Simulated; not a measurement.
**Nb: stiffness from a series of strains**

```
CELL_PARAMETERS angstrom
0.00000 2.11500 2.11500
2.11500 0.00000 2.11500
2.11500 2.11500 0.00000
ATOMIC_POSITIONS crystal
Nb 0.00000 0.00000 0.00000
```

The cell is COD entry 1534903, as deposited and not checked against the literature; nothing was relaxed.

Level of theory: DFT, PBE, all-electron LAPW, scalar-relativistic.

Numerical set-up: a Γ-centred 13×13×13 k mesh, Fermi–Dirac smearing of 0.08 eV, basis error target 0.25 meV/atom, no spin polarisation.

The strain is applied along the Cartesian axes of the cell as listed (the other components stay zero). Fractional coordinates are held (clamped ions).

σ is the change of stress from the unstrained cell, whose pressure is -1.11 GPa (positive in compression); in σ tension is positive, so slopes are stress–strain coefficients at that pressure. In a metal the k mesh adds noise.

Only quantities that a quadratic follows smoothly over the whole series are listed; rougher ones are left out.

| εxx = εyy | σzz (GPa) | σxx (GPa) |
| --- | --- | --- |
| -0.0300 | -16.55 | -7.75 |
| -0.0200 | -10.69 | -4.98 |
| -0.0100 | -5.16 | -2.41 |
| 0.0000 | 0.00 | 0.00 |
| 0.0100 | 4.73 | 2.29 |
| 0.0300 | 12.85 | 6.57 |

Fit the series and read off the stiffness at zero strain.

Least-squares fits y = p0 + p1 x + p2 x² to the rows give σzz (GPa): p1 = 491, p2 = -2000; σxx (GPa): p1 = 238, p2 = -660. So 2 C12 = 491 GPa and C11 + C12 = 238 GPa.

One run, at εxx = εyy = 0.0200, is withheld. Predict its row.

The fits give 8.98, 4.51; the run gave 9.01, 4.48.

Timing: 7 timed runs behind this took 9.4 to 14 s of wall time each (median 13 s), on one thread of Arm Neoverse V2 or Intel Xeon Platinum 8488C (Sapphire Rapids). Launch command of the longest: `dft run input.yaml --threads 1 --pin off --max-ram 3072MiB --backend cpu --events-out ev --progress --plain --runs-dir out`. The hosts were shared with other jobs. The program was a development build.
